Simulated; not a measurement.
## Varying the input for YSe

All trials start from this input:

```yaml
crystal:
  lattice:
    - [0.0, 2.875, 2.875]
    - [2.875, 0.0, 2.875]
    - [2.875, 2.875, 0.0]
  atoms:
    - { symbol: "Y", position: [0.0, 0.0, 0.0] }
    - { symbol: Se, position: [0.5, 0.5, 0.5] }
basis:
  ecutwfc: 420
kpoints:
  mp_grid: { grid: [4, 4, 4] }
hamiltonian:
  xc: pbe
scf:
  occupations: { method: gaussian, width: 0.1 }
output:
  forces: true
  stress: true
  eigenvalues: true
```

Command:

```bash
dft run input.yaml --threads 1 --pin off --max-ram 1331MiB --backend cpu --events-out ev --progress --plain --runs-dir out
```

The run converges in 6 SCF iterations on 8 irreducible k-points: pressure 0.88 GPa, no gap.

Settings here are deliberately varied, not converged. Each trial's input is given as a difference from the reference's; energies are extrapolated to zero smearing where there is one, and pressure is positive in compression.

**Question.** Trial 1 (one atom moved):

```diff
 crystal:
   atoms:
-    - { symbol: Se, position: [0.5, 0.5, 0.5] }
+    - { symbol: Se, position: [0.4913043478, 0.5086956522, 0.5086956522] }
 basis:
-  ecutwfc: 420
+  ecutwfc: "21 Ry"
 kpoints:
-  mp_grid: { grid: [4, 4, 4] }
+  mp_grid: { grid: [2, 2, 2], shift: [0, 0, 0.5] }
 hamiltonian:
-  xc: pbe
+  xc: lda
 scf:
-  occupations: { method: gaussian, width: 0.1 }
+  occupations: { method: cold, width: 0.13 }
+  lower_state_search: "off"
+  max_iter: 30
+  convergence: { dr2_threshold: "1e-8 eV" }
+accuracy: high
```

How does this run end?

**Answer.** The run converges in 7 SCF iterations on 3 irreducible k-points: pressure -4.02 GPa, largest force 0.298 eV/Å, no gap. It warns that the cutoff lies under the recommended one, 420 eV for these potentials; that the SCF threshold is loose for the stress; that the mesh lowers the symmetry.

**Question.** Trial 2:

```diff
 scf:
-  occupations: { method: gaussian, width: 0.1 }
+  occupations: { method: tetrahedron }
```

How does this run end?

**Answer.** The run converges in 6 SCF iterations on 8 irreducible k-points: energy 39.5 meV per atom below the reference, pressure 0.63 GPa, no gap. It warns that the printed bands weren't solved further after the SCF; that forces and stress under tetrahedra may miss the energy's slope.

**Question.** Trial 3:

```diff
 hamiltonian:
+  dispersion: rvv10
 scf:
+  max_iter: 85
```

What happens?

**Answer.** The program refuses the input:

```text
Error: inconsistent input (hamiltonian.dispersion, hamiltonian.xc): `dispersion: rvv10` has no transferable b for PBE exchange — Sabatini et al. (2013) fitted b=6.3 to rPW86, and the PBE refits of Peng & Perdew (2017) are task-dependent (b=6.6 S22 / b=10.0 layered). Use `xc: {exchange: rpw86 …
```

**Question.** Trial 4:

```diff
-basis:
-  ecutwfc: 420
+basis: {}
 hamiltonian:
+  pseudopotentials: { kind: nc }
 scf:
-  occupations: { method: gaussian, width: 0.1 }
+  occupations: { method: gaussian, width: 0.021 }
+  lower_state_search: "off"
 output:
+  dos: { method: smearing }
```

What does the program give?

**Answer.** The run converges in 7 SCF iterations on 8 irreducible k-points: at 1170 eV, the cutoff that these potentials take when none is typed, pressure 0.87 GPa, no gap.

**Question.** Trial 5:

```diff
 basis:
-  ecutwfc: 420
+  ecutwfc: 590
+  xc_grid: 3
 scf:
-  occupations: { method: gaussian, width: 0.1 }
+  occupations: { method: fermi_dirac, width: "100 K" }
+  max_iter: 40
+spin: 2
```

What does the program give?

**Answer.** The program refuses the input:

```text
Error: YAML parse error: error: line 23 column 1: unknown field `spin`, expected one of crystal, accuracy, basis, kpoints, hamiltonian, magnetization, projection, total_charge, correlation, batch, efield, external_charges, scf, relax, neb, saddle, md, ramp, phonons, dielectric, real_time, elastic, magnetic_configurations, gw, evaluate, workflow, output, checkpoint, execution
```

Next try, without the unknown key:

```diff
-spin: 2
```

The run converges in 6 SCF iterations on 8 irreducible k-points: energy 0.11 meV per atom above the reference, pressure 0.89 GPa, no gap.

**Question.** Trial 6 (one atom moved):

```diff
 crystal:
   atoms:
-    - { symbol: "Y", position: [0.0, 0.0, 0.0] }
+    - { symbol: "Y", position: [-0.0869565217, 0.0869565217, 0.0869565217] }
 basis:
-  ecutwfc: 420
+  ecutwfc: "46 Ry"
 kpoints:
-  mp_grid: { grid: [4, 4, 4] }
+  mp_grid: { kspacing: 1.1 }
 scf:
-  occupations: { method: gaussian, width: 0.1 }
+  occupations: { method: tetrahedron_uncorrected }
```

What does the program give?

**Answer.** The run converges in 7 SCF iterations on 4 irreducible k-points: energy 841 meV per atom above the reference, pressure 13.96 GPa, largest force 4.748 eV/Å, no gap. It warns that the printed bands weren't solved further after the SCF.

**Question.** Trial 7 (strained):

```diff
 crystal:
   lattice:
-    - [0.0, 2.875, 2.875]
-    - [2.875, 0.0, 2.875]
-    - [2.875, 2.875, 0.0]
+    - [-0.1072222713, 2.7320320555, 2.8477708993]
+    - [2.9704455382, -0.1548344122, 2.8953830401]
+    - [2.7915700814, 2.6007687395, 0.0240410447]
+magnetization:
+  spin_polarized: true
```

What does the program give?

**Answer.** The run converges in 11 SCF iterations on 36 irreducible k-points: energy 61.2 meV per atom above the reference, pressure 4.66 GPa, no gap, cell moment 0.00 μB. It warns that no starting moments were given.

**Question.** Trial 8 (origin moved):

```diff
 crystal:
   atoms:
-    - { symbol: "Y", position: [0.0, 0.0, 0.0] }
-    - { symbol: Se, position: [0.5, 0.5, 0.5] }
+    - { symbol: "Y", position: [0.366, 0.481, 0.708], spin: 1.0 }
+    - { symbol: Se, position: [0.866, 0.981, 1.208] }
-basis:
-  ecutwfc: 420
+basis: {}
 kpoints:
-  mp_grid: { grid: [4, 4, 4] }
+  mp_grid: { kspacing: 0.79 }
 hamiltonian:
+  pseudopotentials: { kind: nc }
 scf:
+  lower_state_search: "off"
+  max_iter: 80
+  convergence: { dr2_threshold: "1e-9 eV" }
 output:
+  populations: true
+magnetization:
+  spin_polarized: true
```

How does this run end?

**Answer.** The run converges in 13 SCF iterations on 4 irreducible k-points: at 1170 eV, the cutoff that these potentials take when none is typed, pressure 1.32 GPa, no gap, cell moment 0.33 μB. It warns that the SCF threshold is loose for the stress.

Wall times with 2 atoms in the input, where recorded: LDA single point, 1.4 s; PBE single point (7 runs), 1.5 to 6.9 s each. They ran on one thread (processor not recorded). The times give a sense of scale, and aren't a controlled comparison. The program was a development build.
